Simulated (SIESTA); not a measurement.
CuO (Tenorite):

```
Cu O
1.0
     2.34185   -1.71130    0.00000
     2.34185    1.71130    0.00000
    -0.85003    0.00000    5.05787
Cu O
2 2
Direct
  0.50000 0.00000 0.50000
  0.00000 0.50000 0.00000
  0.41840 0.58160 0.75000
  0.58160 0.41840 0.25000
```

Base run:

* Program: SIESTA 5.4.2
* Functional: VV10
* Potentials or basis: PseudoDojo 0.4 standard (PBE files)
* Basis: DZP (energy shift 0.002 Ry)
* Grid cutoff: 800 Ry
* Energy shift: 0.002 Ry
* k mesh: 10 × 10 × 5
* Occupations: fermi-dirac, width 0.05 eV
* Spin: no spin polarisation

Its results: band gap on the k mesh none (metal or under the smearing width); pressure 9.2 GPa; largest force 0.013 eV/Å.

Q: After a change of settings the same cell gave: band gap on the k mesh none (metal or under the smearing width); pressure 6.7 GPa; largest force 0.098 eV/Å. Which change was it?
A. functional from VV10 to LDA-PZ; potentials or basis from PseudoDojo 0.4 standard (PBE files) to PseudoDojo 0.4 standard (LDA files)
B. functional from VV10 to SVWN5; potentials or basis from PseudoDojo 0.4 standard (PBE files) to PseudoDojo 0.4 standard (LDA files)
C. functional from VV10 to BP86
D. functional from VV10 to revPBE

A: C.

Caveats: semicore shells carry a single zeta, which can move pressures by several GPa and volumes by a few percent; the potentials were made for another functional, which shifts forces and pressure; the basis of atomic orbitals isn't converged, which shifts pressures, moduli and gaps; the run has no spin polarisation; semilocal functionals often make such compounds metallic where correlation or magnetic order opens a gap, which also shifts bond lengths; the non-local part is tabulated coarsely and may be off by about a percent (some runs).

Wall-clock times with 4 atoms in the input: LDA-PZ band structure, 51 s; BP86 band structure, 53 s; revPBE band structure, 55 s; PBE band structure, 57 s; SVWN5 band structure, 63 s; VV10 band structure, 73 s. They ran on one thread of Arm Neoverse V1 or Arm Neoverse V2. Launch command of the longest: `siesta CuO.fdf > CuO.out 2>&1`. Each time covers all that its run computed. The hosts were shared with other jobs, which can slow a run.
